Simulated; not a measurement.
# LiPt: enthalpy against pressure

LiPt, P-6m2, a = 2.760 Å, c = 4.229 Å. The structure is a COD entry; whether it is the stable form wasn't checked. The program: PBE, PAW, 420 eV, Γ-centred 18×18×10 mesh on 2 atoms, Gaussian smearing 0.10 eV; no spin polarisation. Cell and atoms are relaxed at each pressure, and no other structure is tried, so the rows at high pressure may lie past a change of phase. y is the enthalpy over the state at zero pressure; there V0 = 13.948 Å³/atom. The pressures are the targets, met within 0.06 GPa.

| P (GPa) | y (eV/atom) |
| --- | --- |
| -2.0 | -0.1758 |
| 0.0 | 0.0000 |
| 2.0 | 0.1726 |
| 5.0 | ? |
| 10.0 | 0.8357 |
| 20.0 | 1.6165 |
| 40.0 | 3.0640 |

Fit y = c1 P + c2 P² + c3 P³ to the other rows, say what c1 and c2 mean, and predict the missing value.

Least squares on the rows shown. y = 0.086883 P − 0.00034967 P² + 2.3152×10⁻⁶ P³. Since dH/dP = V, c1 is V0: 0.086883 eV/GPa × 160.2 = 13.919 Å³ against 13.948; c2 = −V0/(2B0) gives B0 = 124 GPa, where a Birch–Murnaghan fit to the volumes of the same runs (not shown) gives 108 GPa: a cubic over this range folds the higher terms into c2. At P = 5.0 the fit asked for gives 0.4260 eV/atom. The run gave 0.4260 eV/atom, the same to the digits shown.

The mesh isn't the same in all rows (18×18×10, 18×18×12). Spin–orbit coupling is left out, which can shift energies with elements as heavy as these.

Timing: 7 of the runs behind this (inputs of 2 atoms) needed 14 to 46 s of wall time each (median 16 s), on one thread of Arm Neoverse V1 (where recorded). For example: PBE cell relaxation, 46 s. Launch command of the longest: `dft run input.yaml --threads 1 --pin off --max-ram 2560MiB --backend cpu --events-out ev --progress --plain --runs-dir out`. Some hosts were shared with other jobs. The program was a development build.
